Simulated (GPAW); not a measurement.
Runs of GPAW 26.7.0 on CaS (Oldhamite). The structure is cubic, space group Fm-3m (No. 225). The conventional cell has a = 5.686 Å, b = 5.686 Å, c = 5.686 Å, α = 90.00°, β = 90.00°, γ = 90.00°. Ca (site symmetry m-3m) has 6 S at 2.84 Å as nearest neighbours. S (site symmetry m-3m) is surrounded by 6 Ca at 2.84 Å. 

```csv
task,level,cell,smearing,band path,band points,gap on the mesh (eV),pressure (GPa)
single point,RPBE,the cell as VASP's run set it,gaussian 0.02 eV,-,-,2.50,3.3
single point,LDA,the cell as VASP's run set it,gaussian 0.02 eV,-,-,2.16,-3.6
single point,RPBE,as given,gaussian 0.02 eV,-,-,2.50,3.3
single point,LDA,as given,gaussian 0.02 eV,-,-,2.16,-3.6
band structure,revPBE+D3(BJ),as given,gaussian 0.05 eV,"GXWKGLUWLK,UX",80,(a),-1.9
```

Alike in all rows: potentials or basis the program's PAW data sets (release 1.2.1) made for this functional, pw; no spin polarisation; k mesh 8 × 8 × 8; cutoff (eV) 600.

Task: Estimate the missing entries.

Result: (a) 2.47.

A k mesh can miss the band edges.

Wall time of the runs with 2 atoms in the input: LDA single point (2 runs), 17 to 21 s each; RPBE single point (2 runs), 20 to 22 s each; revPBE+D3(BJ) band structure, 57 s. They ran on one thread of AMD EPYC 7R43 (Zen 3). The times give a sense of scale, and aren't a controlled comparison. The hosts were shared, so the times are rough.
